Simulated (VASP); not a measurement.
Write the native input for VASP 6.6.1 that does the following.

```
Task                            : G0W0 quasiparticle levels
Functional                      : LDA
Potentials or basis             : VASP PAW LDA potentials, release 64 (I_GW, Cd_GW)
Cutoff                          : 500 eV
k mesh                          : 4 × 4 × 2
Occupations                     : gaussian, width 0.01 eV
Spin                            : no spin polarisation
Ladder                          : free
GW scheme                       : G0W0
GW iterations                   : 1
Cutoff of the response function : 120
Frequency points                : 50
Empty bands                     : 319
Further INCAR settings          : ALGO = EVGW0; EDIFF = 1e-08; NBANDS = 332
```

CdI2:

```
CELL_PARAMETERS angstrom
4.24400 0.00000 0.00000
-2.12200 3.67541 0.00000
0.00000 0.00000 6.85900
ATOMIC_POSITIONS crystal
I 0.66667 0.33333 0.75080
I 0.33333 0.66667 0.24920
Cd 0.00000 0.00000 0.00000
```

These files were run (other wordings do the same):

POSCAR

```
CdI2
1.0
    4.2440000000      0.0000000000      0.0000000000
   -2.1220000000      3.6754118137      0.0000000000
    0.0000000000      0.0000000000      6.8590000000
I Cd
2 1
Direct
    0.6666666667      0.3333333333      0.7508000000
    0.3333333333      0.6666666667      0.2492000000
    0.0000000000      0.0000000000      0.0000000000
```

INCAR.step1

```
PREC = Accurate ; ENCUT = 500
EDIFF = 1E-8 ; ISMEAR = 0
SIGMA = 0.01 ; LREAL = False
LASPH = True ; NELM = 60
ALGO = Normal ; LWAVE = True
LCHARG = False ; GGA = CA
KPAR = 4
```

INCAR.step2

```
PREC = Accurate ; ENCUT = 500
EDIFF = 1E-8 ; ISMEAR = 0
SIGMA = 0.01 ; LREAL = False
LASPH = True ; NELM = 1
ALGO = Exact ; LWAVE = True
LCHARG = False ; GGA = CA
NBANDS = 332 ; LOPTICS = True
ISTART = 1 ; KPAR = 4
```

INCAR.step3

```
PREC = Accurate ; ENCUT = 500
EDIFF = 1E-8 ; ISMEAR = 0
SIGMA = 0.01 ; LREAL = False
LASPH = True ; ALGO = EVGW0
LWAVE = False ; LCHARG = False
GGA = CA ; NELMGW = 1
NBANDS = 332 ; ENCUTGW = 120
NOMEGA = 50 ; PRECFOCK = Fast
ISTART = 1 ; NBANDSGW = 21
KPAR = 4
```

KPOINTS

```
regular mesh
0
Gamma
  4 4 2
```

Potentials or basis: VASP PAW LDA potentials, release 64 (I_GW, Cd_GW).

Launch:

```sh
$ cat potpaw_LDA.64/I_GW/POTCAR potpaw_LDA.64/Cd_GW/POTCAR > POTCAR
$ cp INCAR.step1 INCAR
$ mpirun -np 4 vasp_std > vasp.out
$ cp INCAR.step2 INCAR
$ mpirun -np 4 vasp_std > vasp.out
$ cp INCAR.step3 INCAR
$ mpirun -np 4 vasp_std > vasp.out
```

It gave:

The band gap on the k mesh, mean-field level is 2.22 eV, indirect (least direct gap 2.36 eV), the quasiparticle gap is 3.44 eV and the least direct quasiparticle gap is 3.67 eV.

Caveat: the k mesh is coarse (spacing up to 0.46 Å⁻¹), so the values aren't converged; bands, screening cutoff and mesh are small and nothing is extrapolated, so the quasiparticle values aren't converged; spin-orbit coupling is left out, which moves the levels of the heavy elements.

Run time: 5.8 min on 4 MPI ranks on Intel(R) Xeon(R) Platinum 8559C (Emerald Rapids), with other jobs on the host, peak memory 1.6 GiB a rank.
